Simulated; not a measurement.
# Two-dimensional strain map in InGaN$_{2}$

Level of theory: DFT PBEsol, scalar-relativistic, plane waves, PAW. Cutoff 420 eV, Γ-centred 12×12×6 k-points, Gaussian smearing of 0.03 eV. No spin polarisation. Energies are free energies at this smearing, counted from the undisturbed cell; pressure is positive in compression.

The undisturbed cell (relaxed at this level; it needn't be the usual structure):

```
CELL_PARAMETERS angstrom
3.35356 0.00000 0.00000
-1.67678 2.90426 0.00000
0.00000 0.00000 5.49971
ATOMIC_POSITIONS crystal
In 0.00000 0.00000 0.99711
Ga 0.66667 0.33333 0.49592
N 0.66667 0.33333 0.14601
N 0.00000 0.00000 0.60256
```

The cell is strained by p along both x and y and by q along z, fractional coordinates fixed. Points are written (p, q).

p was sampled at -0.050, -0.025, 0.000, 0.025, 0.050 and q at -0.050, -0.025, 0.000, 0.025, 0.050.

Q: Where on the computed points is the energy highest, and how high?

A: At (-0.050, -0.050): 177.7 meV/atom.

Q: Away from (0, 0), which computed point is lowest?

A: (0.000, 0.025): 9.0 meV/atom.

The map, in meV/atom:

```csv
p \ q,-0.050,-0.025,0.000,0.025,0.050
-0.050,177.7,125.4,99.4,94.3,105.9
-0.025,83.7,40.6,22.9,25.5,44.1
0.000,45.7,10.6,0.0,9.0,33.5
0.025,52.1,23.8,19.4,34.0,63.3
0.050,93.0,70.9,71.8,91.0,124.4
```

Timing: 25 of the runs behind this (PBEsol single point; inputs of 4 atoms) took 5.6 to 9.9 s of wall time each (median 6.9 s), on 1 to 2 threads of Arm Neoverse V1 or Intel Xeon 6975P-C (Granite Rapids). The hosts were shared, so the times are rough. The program was a development build.
